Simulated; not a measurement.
Notes on ZnSnAs2

```
Sn As Zn
1.0
     0.00000    5.91186    0.00000
     5.91186    0.00000    0.00000
     2.95593    2.95593   -5.91186
Sn As Zn
2 4 2
Cartesian
  2.9559 2.9559 0.0000
  5.9119 2.9559 -2.9559
  4.3570 4.4339 -4.4339
  1.4780 4.5107 -1.4780
  7.4667 7.3898 -4.4339
  4.4339 1.4011 -1.4780
  0.0000 0.0000 0.0000
  2.9559 5.9119 -2.9559
```

The numbers come from plane-wave PAW DFT: r2SCAN, no spin polarisation, 500 eV, 5×5×5 Γ-centred k points, fermi-dirac occupations (width 0.1 eV). Nothing was relaxed.

**Charges.** Bader charges in e: Zn +0.60, Sn +0.84, As -0.72. In the mean Sn gives up most and As takes most.
**Stress.** The pressure is -0.8 GPa (compression positive), so with the atoms held at these fractions the cell would first shrink.
**Contacts.** As–Zn at 2.52 Å: least valence density 0.39 e/Å³ and ELF 0.41 there. Sn–As at 2.60 Å: least valence density 0.47 e/Å³ and ELF 0.60 there. These are pseudo-fields; inside the PAW spheres they differ from the all-electron ones.
**Formation energy.** -0.25 eV an atom against the elements' usual phases (free molecules for gases, crystals otherwise, with no correction for O₂ or N₂), so it is bound against them; other compounds may still compete. Relaxing would lower it.
**Forces.** The largest is on As6 (and as large on other atoms): 0.50 eV/Å, components (0.00, -0.50, 0.00). It makes 56° with the line to a nearest neighbour, Zn7 at 2.52 Å.
**Electronic structure.** The gap is 0.28 eV, direct at the points sampled. A semilocal functional usually gives too small a gap.

Origin: a database entry at a rescaled volume. Caveats: no spin-orbit coupling, which can shift this gap by tenths of an eV; the gap is not wide against the smearing.

Time and hardware: the run behind this (8 atoms in its input) took 4.3 min of wall time on one thread (processor not recorded). The command was `dft run input.yaml --threads 1 --pin off --max-ram 2560MiB --backend cpu --events-out ev --progress --plain --runs-dir out`. The program was a development build.
